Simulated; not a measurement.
ZnCdSe2 (P-4m2) from a database structure, relaxed with r2SCAN, was run under altered settings. All numbers are computed, without spin polarisation but where a row says otherwise.

```
CELL_PARAMETERS angstrom
4.14984 0.00000 0.00000
0.00000 4.14984 0.00000
0.00000 0.00000 5.95692
ATOMIC_POSITIONS crystal
Zn 0.50000 0.50000 0.50000
Cd 0.00000 0.00000 0.00000
Se 0.00000 0.50000 0.72622
Se 0.50000 0.00000 0.27378
```

The base run's other keys:
```yaml
kpoints:
  mp_grid: { grid: [4, 4, 4] }
hamiltonian:
  xc: pbe
scf:
  occupations: { method: fixed }
  n_extra_bands: 5
```

It takes 7 iterations with 1971 plane waves at 420 eV and 18 k points, and leaves a mean stress of +1.84 GPa. The gap over this mesh is 0.782 eV. It ran on 4 threads of Intel(R) Xeon(R) Processor @ 2.50GHz (Skylake/Cascade Lake), with other jobs on the host.

Outcomes, with energy and stress as changes against the base:

| setting | outcome | ΔF (meV/atom) | Δ mean stress (GPa) | gap on the mesh (eV) | iterations | wall time |
| --- | --- | --- | --- | --- | --- | --- |
| basis.ecutwfc: 300 | converged, warned | +72 | +0.11 | 0.789 | 7 | 2.3 s |
| hamiltonian.xc: r2scan (cutoff then 500 eV) | converged | – | -1.78 | 1.299 | 8 | 7.2 s |
| basis.ecutwfc: 750 | converged | -1.6 | 0.00 | 0.783 | 7 | 6.3 s |
| scf.n_extra_bands: 24 | converged | 0.0 | 0.00 | 0.782 | 7 | 3.9 s |
| scf.occupations: methfessel_paxton 0.5 | converged | +2.9 | -0.07 | 0.784 | 7 | 2.9 s |
| kpoints.mp_grid.shift: [0.5, 0.5, 0.5] | converged | -18.5 | -0.16 | 2.553 | 7 | 1.8 s |
| scf.n_extra_bands: 1 | converged | 0.0 | 0.00 | 0.782 | 7 | 3 s |
| scf.occupations: fermi_dirac 0.05 | converged | 0.0 | 0.00 | 0.782 | 7 | 2.8 s |
| scf.occupations: fermi_dirac 0.001 | converged | 0.0 | 0.00 | 0.782 | 7 | 3.1 s |
| scf.n_extra_bands: 0 | converged | 0.0 | 0.00 | 0.782 | 7 | 2.9 s |
| scf.mixing.ndim: 30 | converged | 0.0 | 0.00 | 0.782 | 6 | 3.2 s |
| magnetization.initial_magnetization: 0.5 | refused | – | – | – | – | 0.15 s |
| scf.n_bands: 12 | refused | – | – | – | – | 0.05 s |

A dash marks a value that wasn't obtained or can't be compared. Stress is positive in compression. The base took 3.3 s.

- basis.ecutwfc: 300. 1213 plane waves in place of 1971. The free energy moves by +72 meV an atom, the mean stress by +0.11 GPa and the gap on the mesh by +0.007 eV (to 0.789). The basis is too small: these are errors of the cutoff. Warned: cutoff below recommended.
- hamiltonian.xc: r2scan. The cutoff follows the functional, from 420 to 500 eV. The mean stress moves by -1.78 GPa and the gap on the mesh by +0.517 eV (to 1.299). It's another functional on the same cell, so totals aren't comparable.
- scf.occupations: methfessel_paxton 0.5. The free energy moves by +2.9 meV an atom, the mean stress by -0.07 GPa and the gap on the mesh by +0.002 eV (to 0.784). The term −TS is +8.4 meV an atom, of a sign that arises since this scheme's broadening is partly negative. The width begins to be felt.
- kpoints.mp_grid.shift: [0.5, 0.5, 0.5]. The free energy moves by -18.5 meV an atom, the mean stress by -0.16 GPa and the gap on the mesh by +1.772 eV (to 2.553). The gap changes mostly because other points are sampled; a mesh that misses a band edge overestimates it.
- magnetization.initial_magnetization: 0.5. The input is refused before any iteration. Error: inconsistent input (scf.occupations.method, magnetization): a σ = 0 step fill (method: fixed, or a smearing width below the step floor) with no hard lock on the total moment puts the same N_el/2 bands in each spin channel, which gives a total moment of zero, but the starting moments sum to +0.5000 μB […]
- scf.n_bands: 12. It is rejected at once. Error: YAML parse error: line 18 column 3: unknown field `n_bands`, expected one of max_iter, algorithm, n_extra_bands, self_checks, convergence, lower_state_search, omitted_lower_state_checks, lower_solution_reach, mixing, occupations, eigensolver, initial_density, exx

Within 1 meV an atom, 0.1 GPa and 0.005 eV of the base stay: scf.n_extra_bands: 24; scf.n_extra_bands: 1; scf.occupations: fermi_dirac 0.05; scf.occupations: fermi_dirac 0.001; scf.n_extra_bands: 0; scf.mixing.ndim: 30.

Spin-orbit coupling is left out.
